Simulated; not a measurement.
## Ta–Si: is TaSi2 on the hull?

These are results of DFT PBE, scalar-relativistic, plane waves, PAW, not measurements. All cells share a 420 eV cutoff and Γ-centred k meshes spaced at most about 0.3 Å⁻¹ (about 0.25 or finer for metals, 2π included). No spin polarisation.

The zero of energy is the elements' standard structures at the same level; no fitted shifts are applied.

Temperature and zero-point effects are left out. Spin–orbit coupling, which can matter for Ta, is left out.

The table holds the lowest structure computed at each composition within 0.1 eV/atom of the hull, and the phase in question; other known phases may be missing.

```tsv
phase	form	source	x(Si)	ΔE_f (eV/atom)
Ta	element	-	0.0000	-0.001
Ta3Si	P4_2/n	Materials Project	0.2500	-0.444
Ta2Si	I4/mcm	Materials Project	0.3333	-0.562
Ta5Si3	I4/mcm	Materials Project, matches COD	0.3750	-0.618
TaSi2	P6_422	COD	0.6667	?
Si	element	-	1.0000	-0.001
```

The lowest database cells of Ta (-0.001) and Si (-0.001) lie slightly below the reference, hence the non-zero entries.

Q: Below what formation energy would TaSi2 be stable against the other rows?

A: The lowest mixture at x = 0.6667 joins Ta5Si3 (x = 0.3750) and Si (x = 1.0000). The lever rule gives a share t = (0.6667 − 0.3750)/(1.0000 − 0.3750) = 0.467 of the atoms in Si, so the tie line stands at -0.618 + 0.467 × (-0.001 − (-0.618)) = -0.330 eV/atom.

Q: Does it get there?

A: The cell (P6_422; a = 4.806 Å, c = 6.597 Å) has -0.479 eV/atom, 149 meV/atom below the line. So it is stable against the phases computed.
